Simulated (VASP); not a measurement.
# BeSe (F-43m) in VASP: notebook

The runs below take BeSe through equation of state, with PBE, PBEsol.

All numbers are computed with VASP 6.6.1; they aren't measurements. Logs are shortened: lines on timing, memory, paths and dates and some standing lists are left out, and cuts for length are marked.

### Step 1. The structure

Symmetry: F-43m, No. 216, cubic system. The conventional cell has a = 5.070 Å, b = 5.070 Å, c = 5.070 Å, α = 90.00°, β = 90.00°, γ = 90.00°. Around Se (site symmetry -43m) lie 4 Be at 2.20 Å. Be (site symmetry -43m) is surrounded by 4 Se at 2.20 Å.

### Step 2. Equation of state, PBE, 15.31 Å³/atom (volume scaled by 0.94)

File INCAR:

```
SYSTEM = BeSe
PREC     = Accurate       ! precision mode
ENCUT    = 520            ! plane-wave cutoff, eV
EDIFF    = 1E-7           ! SCF threshold, eV
ISMEAR   = -1             ! smearing method
SIGMA    = 0.05           ! smearing width, eV
LREAL    = .False.        ! projectors in reciprocal space
LASPH    = .True.         ! aspherical terms in the spheres
NELM     = 100            ! most SCF steps
ALGO     = Normal         ! electronic algorithm
ISIF     = 2              ! what is computed and relaxed
LWAVE    = .False.        ! write WAVECAR
LCHARG   = .False.        ! write CHGCAR
GGA      = PE             ! functional
NBANDS   = 11             ! bands
```

File KPOINTS:

```
regular mesh
0
Gamma
  9 9 9
  0 0 0
```

File POSCAR:

```
BeSe
1.0
    0.0000000000      2.4832507856      2.4832507856
    2.4832507856      0.0000000000      2.4832507856
    2.4832507856      2.4832507856      0.0000000000
Se Be
1 1
Direct
    0.7500000000      0.7500000000      0.7500000000
    0.0000000000      0.0000000000      0.0000000000
```

Potentials or basis: VASP PAW PBE potentials, release 64 (Se, Be).

On the command line:

```console
> cat potpaw_PBE.64/Se/POTCAR potpaw_PBE.64/Be/POTCAR > POTCAR
> mpirun -np 1 vasp_std > vasp.out
```

OUTCAR:

```text
SYSTEM = BeSe
   PREC = Accurate
   ENCUT = 520
   EDIFF = 1E-7
   ISMEAR = -1
   LREAL = .False.
   LASPH = .True.
   NELM = 100
   ISIF = 2
   GGA = PE

 ion  position               nearest neighbor table
   1  0.750  0.750  0.750-   2 2.15   2 2.15   2 2.15   2 2.15
   2  0.000  0.000  0.000-   1 2.15   1 2.15   1 2.15   1 2.15

  LATTYP: Found a face centered cubic cell.
 ALAT       =     4.9665015712

  Lattice vectors:

 A1 = (   0.0000000000,   2.4832507856,   2.4832507856)
 A2 = (   2.4832507856,   0.0000000000,   2.4832507856)
 A3 = (   2.4832507856,   2.4832507856,   0.0000000000)

Analysis of symmetry for initial positions (statically):
=====================================================================
 Subroutine PRICEL returns:
 Original cell was already a primitive cell.

 Routine SETGRP: Setting up the symmetry group for a
 face centered cubic supercell.

 Subroutine GETGRP returns: Found 24 space group operations
 (whereof 24 operations were pure point group operations)
 out of a pool of 48 trial point group operations.

The static configuration has the point symmetry T_d .

Analysis of symmetry for dynamics (positions and initial velocities):
=====================================================================
 Subroutine PRICEL returns:
 Original cell was already a primitive cell.

 Routine SETGRP: Setting up the symmetry group for a
 face centered cubic supercell.

 Subroutine GETGRP returns: Found 24 space group operations
 (whereof 24 operations were pure point group operations)
 out of a pool of 48 trial point group operations.

The dynamic configuration has the point symmetry T_d .

 Subroutine INISYM returns: Found 24 space group operations
 (whereof 24 operations are pure point group operations),
 and found     1 'primitive' translations

----------------------------------------------------------------------------------------

                                     Primitive cell

  volume of cell :      30.6261

  direct lattice vectors                    reciprocal lattice vectors
     0.000000000  2.483250786  2.483250786    -0.201348975  0.201348975  0.201348975
     2.483250786  0.000000000  2.483250786     0.201348975 -0.201348975  0.201348975
     2.483250786  2.483250786  0.000000000     0.201348975  0.201348975 -0.201348975

  length of vectors
     3.511846940  3.511846940  3.511846940     0.348746655  0.348746655  0.348746655

  position of ions in fractional coordinates (direct lattice)
     0.750000000  0.750000000  0.750000000
     0.000000000  0.000000000  0.000000000

  ion indices of the primitive-cell ions
   primitive index   ion index
                 1           1
                 2           2

----------------------------------------------------------------------------------------

 KPOINTS: regular mesh

Automatic generation of k-mesh.
 Grid dimensions read from file:
 generate k-points for:    9    9    9

 Generating k-lattice:

  Cartesian coordinates                     Fractional coordinates (reciprocal lattice)
    -0.022372108  0.022372108  0.022372108     0.111111111  0.000000000  0.000000000
     0.022372108 -0.022372108  0.022372108     0.000000000  0.111111111  0.000000000
     0.022372108  0.022372108 -0.022372108     0.000000000  0.000000000  0.111111111

  Length of vectors
     0.038749628  0.038749628  0.038749628

  Shift w.r.t. Gamma in fractional coordinates (k-lattice)
     0.000000000  0.000000000  0.000000000

 Subroutine IBZKPT returns following result:
 ===========================================

 Found     35 irreducible k-points:

 Following reciprocal coordinates:
            Coordinates               Weight
  0.000000  0.000000  0.000000      1.000000
  0.111111  0.000000  0.000000      8.000000
  0.222222  0.000000  0.000000      8.000000
  0.333333  0.000000  0.000000      8.000000
  0.444444  0.000000  0.000000      8.000000
  0.111111  0.111111  0.000000      6.000000
[... 27 lines left out ...]
 -0.333333  0.444444  0.111111     24.000000
 -0.333333  0.444444  0.222222     24.000000
   k-points           NKPTS =     35   k-points in BZ     NKDIM =     35   number of bands    NBANDS=     11
   number of dos      NEDOS =    301   number of ions     NIONS =      2
   total plane-waves  NPLWV =  21952
   dimension x,y,z NGX =    28 NGY =   28 NGZ =   28
   dimension x,y,z NGXF=    56 NGYF=   56 NGZF=   56
   ions per type =               1   1
   NGX,Y,Z   is equivalent  to a cutoff of  13.25, 13.25, 13.25 a.u.
   NGXF,Y,Z  is equivalent  to a cutoff of  26.51, 26.51, 26.51 a.u.
 SYSTEM =  BeSe
   PREC   = accura    normal or accurate (medium, high low for compatibility)
   ISTART =      0    job   : 0-new  1-cont  2-samecut
   ICHARG =      2    charge: 1-file 2-atom 10-const
   ISPIN  =      1    spin polarized calculation?
   LNONCOLLINEAR =      F non collinear calculations
   LSORBIT =      F    spin-orbit coupling
   LASPH  =      T    aspherical Exc in radial PAW
   ENCUT  =  520.0 eV  38.22 Ry    6.18 a.u.   6.53  6.53  6.53*2*pi/ulx,y,z
   NELM   =    100;   NELMIN=  2; NELMDL= -5     # of ELM steps
   EDIFF  = 0.1E-06   stopping-criterion for ELM
   LREAL  =      F    real-space projection
   EDIFFG = 0.1E-05   stopping-criterion for IOM
   NSW    =      0    number of steps for IOM
   IBRION =     -1    ionic relax: 0-MD 1-quasi-New 2-CG
   NFREE  =      0    steps in history (QN), initial steepest desc. (CG)
   ISIF   =      2    stress and relaxation
   ISYM   =      2    0-nonsym 1-usesym 2-fastsym
   POTIM  = 0.5000    time-step for ionic-motion
   TEBEG  =    0.0;   TEEND  =   0.0 temperature during run
   PSTRESS=    0.0 pullay stress
   NELECT =       8.0000    total number of electrons
   NUPDOWN=      -1.0000    fix difference up-down
   EMIN   =  10.00;   EMAX   =-10.00  energy-range for DOS
   EFERMI =   0.00;   METHOD = LEGACY
   ISMEAR =    -1;   SIGMA  =   0.05  broadening in eV -4-tet -1-fermi 0-gaus
   EFERMI_NEDOS =   21; number of points for ismear=-14 and -15
   IALGO  =     38    algorithm
   IMIX   =      4    mixing-type and parameters
     AMIX     =   0.40;   BMIX     =  1.00
     AMIX_MAG =   1.60;   BMIX_MAG =  1.00
  volume/ion in A,a.u.               =      15.31       103.34
  Fermi-wavevector in a.u.,A,eV,Ry     =   1.046504  1.977606 14.900702  1.095171
  Thomas-Fermi vector in A             =   2.181345
   LORBIT       =      0    0 simple, 1 ext, 2 COOP (PROOUT), +10 PAW based schemes
   GGA     = PE    functional components
   LHFCALC =     F    Hartree Fock is set to
   AEXX    =    0.0000 exact exchange contribution
   IVDW    =     0    specifies the selected vdW correction
   LEPSILON=     F    determine dielectric tensor
   LRPA    =     F    only Hartree local field effects (RPA)
 non-spin polarized calculation
  energy-cutoff  :      520.00
  volume of cell :       30.63
 maximum number of plane-waves:       869
 NGX is ok and might be reduce to    28
   NGX = 13   NGY = 13   NGZ = 13

 number of electron       7.9999999 magnetization

 Free energy of the ion-electron system (eV)
  ---------------------------------------------------
  ext. energy  EPLUGINS =         0.00000000
  ---------------------------------------------------
  free energy    TOTEN  =        -8.71601836 eV

  energy without entropy =       -8.71601836  energy(sigma->0) =       -8.71601836

 E-fermi :   5.4339     XC(G=0):  -9.8658

 val. band max:        4.4185916347   @ k =   0.0000   0.0000   0.0000
 cond. band min:       6.8744255358   @ k =   0.4444   0.4444   0.0000
 fundamental gap:      2.4558339011
 Fermi energy:         5.4338949378

 k-point     1 :       0.0000    0.0000    0.0000
  band No.  band energies     occupation
      1     -10.1162      2.00000
      2       4.4186      2.00000
      3       4.4186      2.00000
      4       4.4186      2.00000
      5       9.3901      0.00000
      6       9.3901      0.00000
      7       9.3901      0.00000
      8       9.6007      0.00000
      9      17.0171      0.00000
     10      17.2385      0.00000
     11      17.2385      0.00000

 k-point     2 :       0.1111    0.0000    0.0000
  band No.  band energies     occupation
      1      -9.9742      2.00000
      2       3.2153      2.00000
      3       4.2138      2.00000
      4       4.2138      2.00000
      5       9.3108      0.00000
      6       9.7188      0.00000
      7       9.7188      0.00000
      8      10.9168      0.00000
      9      16.3246      0.00000
     10      16.3246      0.00000
     11      17.0588      0.00000

 k-point     3 :       0.2222    0.0000    0.0000
  band No.  band energies     occupation
      1      -9.5743      2.00000
      2       1.1351      2.00000
      3       3.7902      2.00000
      4       3.7902      2.00000
      5       9.2453      0.00000
      6      10.2942      0.00000
      7      10.2942      0.00000
      8      13.0294      0.00000
      9      15.7991      0.00000
     10      15.7991      0.00000
     11      16.8932      0.00000

 k-point     4 :       0.3333    0.0000    0.0000
  band No.  band energies     occupation
      1      -9.0183      2.00000
      2      -0.7149      2.00000
      3       3.4104      2.00000
      4       3.4104      2.00000
      5       9.1778      0.00000
      6      10.4818      0.00000
      7      10.4818      0.00000
      8      14.4069      0.00000
      9      16.6751      0.00000
     10      16.6751      0.00000
     11      17.1805      0.00000
[... 393 lines left out ...]
 k-point    33 :      -0.4444    0.4444    0.1111
  band No.  band energies     occupation
      1      -7.9885      2.00000
      2      -0.9461      2.00000
      3       0.9601      2.00000
      4       1.1272      2.00000
      5       7.9471      0.00000
      6       9.5054      0.00000
      7      14.6723      0.00000
      8      16.1955      0.00000
      9      18.4224      0.00000
     10      19.6157      0.00000
     11      21.0789      0.00000

 k-point    34 :      -0.3333    0.4444    0.1111
  band No.  band energies     occupation
      1      -7.9023      2.00000
      2      -0.7552      2.00000
      3       0.0479      2.00000
      4       1.2611      2.00000
      5       8.7139      0.00000
      6      10.9485      0.00000
      7      13.8532      0.00000
      8      14.6573      0.00000
      9      17.4994      0.00000
     10      19.0244      0.00000
     11      21.1329      0.00000

 k-point    35 :      -0.3333    0.4444    0.2222
  band No.  band energies     occupation
      1      -7.9265      2.00000
      2      -0.6182      2.00000
      3       0.1060      2.00000
      4       0.9281      2.00000
      5      10.3335      0.00000
      6      11.2415      0.00000
      7      12.1433      0.00000
      8      13.9370      0.00000
      9      17.4444      0.00000
     10      19.3740      0.00000
     11      21.1140      0.00000

------------------------ aborting loop because EDIFF is reached ----------------------------------------

  FORCE on cell =-STRESS in cart. coord.  units (eV):
  Direction    XX          YY          ZZ          XY          YZ          ZX
  --------------------------------------------------------------------------------------
  -------------------------------------------------------------------------------------
  Total        2.3423289      2.3423289      2.3423289      0.0000000      0.0000000     -0.0000000
  in kB      122.5368501    122.5368501    122.5368501      0.0000000      0.0000000     -0.0000000
  external PRESSURE =     122.5368501 kB  Pullay stress =       0.0000000 kB

 VOLUME and BASIS-vectors are now :
 -----------------------------------------------------------------------------
  energy-cutoff  :      520.00
  volume of cell :       30.63
      direct lattice vectors                 reciprocal lattice vectors
     0.000000000  2.483250786  2.483250786    -0.201348975  0.201348975  0.201348975
     2.483250786  0.000000000  2.483250786     0.201348975 -0.201348975  0.201348975
     2.483250786  2.483250786  0.000000000     0.201348975  0.201348975 -0.201348975

 POSITION                                       TOTAL-FORCE (eV/Angst)
 -----------------------------------------------------------------------------------
      3.72488      3.72488      3.72488        -0.000000     -0.000000     -0.000000
      0.00000      0.00000      0.00000         0.000000      0.000000      0.000000
 -----------------------------------------------------------------------------------
    total drift:                               -0.000000     -0.000000     -0.000000

  FREE ENERGIE OF THE ION-ELECTRON SYSTEM (eV)
  ---------------------------------------------------
  free  energy   TOTEN  =        -8.7160183621 eV

  energy  without entropy=       -8.7160183621  energy(sigma->0) =       -8.71601836
```

Wall time 16 s (1 thread of Intel Xeon Platinum 8375C at 2.90GHz (Ice Lake), shared host); peak memory 0.16 GiB.

What came out:

```
Free energy            : -8.7160 eV
Pressure               : 12.3 GPa
Band gap on the k mesh : 2.46 eV, indirect (least direct gap 4.97 eV)
```

Caveat: an odd mesh through Γ misses points on the zone boundary, where band edges often lie.

### Step 3. Equation of state, PBE, 15.64 Å³/atom (volume scaled by 0.96)

File INCAR:

```
ALGO = Normal
EDIFF = 1E-7
ENCUT = 520
GGA = PE
ISIF = 2
ISMEAR = -1
LASPH = T
LCHARG = F
LREAL = F
LWAVE = F
NBANDS = 11
NELM = 60
PREC = Accurate
SIGMA = 0.05
```

File KPOINTS:

```
k-points
0
Gamma
  9 9 9
```

File POSCAR:

```
BeSe
1.0
    0.0000000000      2.5007390434      2.5007390434
    2.5007390434      0.0000000000      2.5007390434
    2.5007390434      2.5007390434      0.0000000000
Se Be
1 1
Direct
    0.7500000000      0.7500000000      0.7500000000
    0.0000000000      0.0000000000      0.0000000000
```

Potentials or basis: VASP PAW PBE potentials, release 64 (Se, Be).

On the command line:

```console
> cat potpaw_PBE.64/Se/POTCAR potpaw_PBE.64/Be/POTCAR > POTCAR
> mpirun -np 1 vasp_std > vasp.out
```

Wall time 21 s (1 thread of Intel Xeon Platinum 8375C at 2.90GHz (Ice Lake), shared host); peak memory 0.15 GiB.

The run converged. Its results:

```
Free energy            : -8.7608 eV
Pressure               : 9.8 GPa
Band gap on the k mesh : 2.51 eV, indirect (least direct gap 4.98 eV)
```

Caveat: an odd mesh through Γ misses points on the zone boundary, where band edges often lie.

### Step 4. Equation of state, PBE, 15.96 Å³/atom (volume scaled by 0.98)

File INCAR:

```
SYSTEM = BeSe
PREC = Accurate
ENCUT = 520
EDIFF = 1E-7
ISMEAR = -1
SIGMA = 0.05
LREAL = .False.
LASPH = .True.
NELM = 100
ALGO = Normal
ISIF = 2
LWAVE = .False.
LCHARG = .False.
GGA = PE
NBANDS = 11
```

File KPOINTS:

```
Automatic mesh
0
Gamma
  9 9 9
  0 0 0
```

File POSCAR:

```
BeSe
1.0
    0.0000000000      2.5179860645      2.5179860645
    2.5179860645      0.0000000000      2.5179860645
    2.5179860645      2.5179860645      0.0000000000
Se Be
1 1
Direct
    0.7500000000      0.7500000000      0.7500000000
    0.0000000000      0.0000000000      0.0000000000
```

On the command line:

```console
> cat potpaw_PBE.64/Se/POTCAR potpaw_PBE.64/Be/POTCAR > POTCAR
> mpirun -np 1 vasp_std > vasp.out
```

Run time: 22 s. Hardware: 1 thread of Intel Xeon Platinum 8375C at 2.90GHz (Ice Lake), shared host; peak memory 0.15 GiB.

Results (log left out):

```yaml
Free_energy: -8.7962 eV
Pressure: 7.6 GPa
Band_gap_on_the_k_mesh: 2.56 eV, indirect (least direct gap 4.85 eV)
```

Caveat: an odd mesh through Γ misses points on the zone boundary, where band edges often lie.

### Step 5. Equation of state, PBE, 16.62 Å³/atom (volume scaled by 1.02)

File INCAR:

```
SYSTEM = BeSe
PREC     = Accurate       ! precision mode
ENCUT    = 520            ! plane-wave cutoff, eV
EDIFF    = 1E-7           ! SCF threshold, eV
ISMEAR   = -1             ! smearing method
SIGMA    = 0.05           ! smearing width, eV
LREAL    = .FALSE.        ! projectors in reciprocal space
LASPH    = .TRUE.         ! aspherical terms in the spheres
NELM     = 100            ! most SCF steps
ALGO     = Normal         ! electronic algorithm
ISIF     = 2              ! what is computed and relaxed
LWAVE    = .FALSE.        ! write WAVECAR
LCHARG   = .FALSE.        ! write CHGCAR
GGA      = PE             ! functional
NBANDS   = 11             ! bands
```

File KPOINTS:

```
regular mesh
0
G
  9 9 9
  0 0 0
```

File POSCAR:

```
BeSe
1.0
    0.0000000000      2.5517885687      2.5517885687
    2.5517885687      0.0000000000      2.5517885687
    2.5517885687      2.5517885687      0.0000000000
Se Be
1 1
Direct
    0.7500000000      0.7500000000      0.7500000000
    0.0000000000      0.0000000000      0.0000000000
```

On the command line:

```console
> cat potpaw_PBE.64/Se/POTCAR potpaw_PBE.64/Be/POTCAR > POTCAR
> mpirun -np 1 vasp_std > vasp.out
```

Wall time 22 s (1 thread of Intel Xeon Platinum 8375C at 2.90GHz (Ice Lake), shared host); peak memory 0.16 GiB.

Results (log left out):

* Free energy: -8.8419 eV
* Pressure: 3.8 GPa
* Band gap on the k mesh: 2.65 eV, indirect (least direct gap 4.54 eV)

Caveat: an odd mesh through Γ misses points on the zone boundary, where band edges often lie.

### Step 6. Equation of state, PBE, 16.94 Å³/atom (volume scaled by 1.04)

File INCAR:

```
ALGO = Normal
EDIFF = 1E-7
ENCUT = 520
GGA = PE
ISIF = 2
ISMEAR = -1
LASPH = T
LCHARG = F
LREAL = F
LWAVE = F
NBANDS = 11
NELM = 80
PREC = Accurate
SIGMA = 0.05
```

File KPOINTS:

```
k-points
0
Gamma
  9 9 9
```

File POSCAR:

```
BeSe
1.0
    0.0000000000      2.5683590887      2.5683590887
    2.5683590887      0.0000000000      2.5683590887
    2.5683590887      2.5683590887      0.0000000000
Se Be
1 1
Direct
    0.7500000000      0.7500000000      0.7500000000
    0.0000000000      0.0000000000      0.0000000000
```

Potentials or basis: VASP PAW PBE potentials, release 64 (Se, Be).

On the command line:

```console
> cat potpaw_PBE.64/Se/POTCAR potpaw_PBE.64/Be/POTCAR > POTCAR
> mpirun -np 1 vasp_std > vasp.out
```

It took 20 s on 1 thread of Intel Xeon Platinum 8375C at 2.90GHz (Ice Lake), shared host; peak memory 0.15 GiB.

Results (log left out):

- Free energy: -8.8537 eV
- Pressure: 2.1 GPa
- Band gap on the k mesh: 2.69 eV, indirect (least direct gap 4.40 eV)

Caveat: an odd mesh through Γ misses points on the zone boundary, where band edges often lie.

### Step 7. Equation of state, PBE, 17.27 Å³/atom (volume scaled by 1.06)

File INCAR:

```
SYSTEM = BeSe
ALGO     = Normal         ! electronic algorithm
EDIFF    = 1E-7           ! SCF threshold, eV
ENCUT    = 520            ! plane-wave cutoff, eV
GGA      = PE             ! functional
ISIF     = 2              ! what is computed and relaxed
ISMEAR   = -1             ! smearing method
LASPH    = .True.         ! aspherical terms in the spheres
LCHARG   = .False.        ! write CHGCAR
LREAL    = .False.        ! projectors in reciprocal space
LWAVE    = .False.        ! write WAVECAR
NBANDS   = 11             ! bands
NELM     = 80             ! most SCF steps
PREC     = Accurate       ! precision mode
SIGMA    = 0.05           ! smearing width, eV
```

File KPOINTS:

```
k-points
0
Gamma
  9 9 9
  0 0 0
```

File POSCAR:

```
BeSe
1.0
    0.0000000000      2.5847185048      2.5847185048
    2.5847185048      0.0000000000      2.5847185048
    2.5847185048      2.5847185048      0.0000000000
Se Be
1 1
Direct
    0.7500000000      0.7500000000      0.7500000000
    0.0000000000      0.0000000000      0.0000000000
```

On the command line:

```console
> cat potpaw_PBE.64/Se/POTCAR potpaw_PBE.64/Be/POTCAR > POTCAR
> mpirun -np 1 vasp_std > vasp.out
```

It took 18 s on 1 thread of Intel Xeon Platinum 8375C at 2.90GHz (Ice Lake), shared host; peak memory 0.16 GiB.

Results (log left out):

* Free energy: -8.8590 eV
* Pressure: 0.6 GPa
* Band gap on the k mesh: 2.73 eV, indirect (least direct gap 4.26 eV)

Caveat: an odd mesh through Γ misses points on the zone boundary, where band edges often lie.

### Step 8. Equation of state, PBE

This step only gathers the single runs of the series.

Results:

- Equilibrium volume: 17.39 Å³/atom (rough: see the caveat)
- Bulk modulus: 75 GPa (rough)

Energy against volume, from the lowest point:
```tsv
volume (Å³/atom)	energy (meV/atom)
15.313	71.51
15.639	49.10
15.965	31.42
16.290	18.03
16.616	8.56
16.942	2.65
17.268	0.00
```

Caveat: the minimum lies near or beyond the end of the volumes run.

(Part 1 of 2 ends here.)
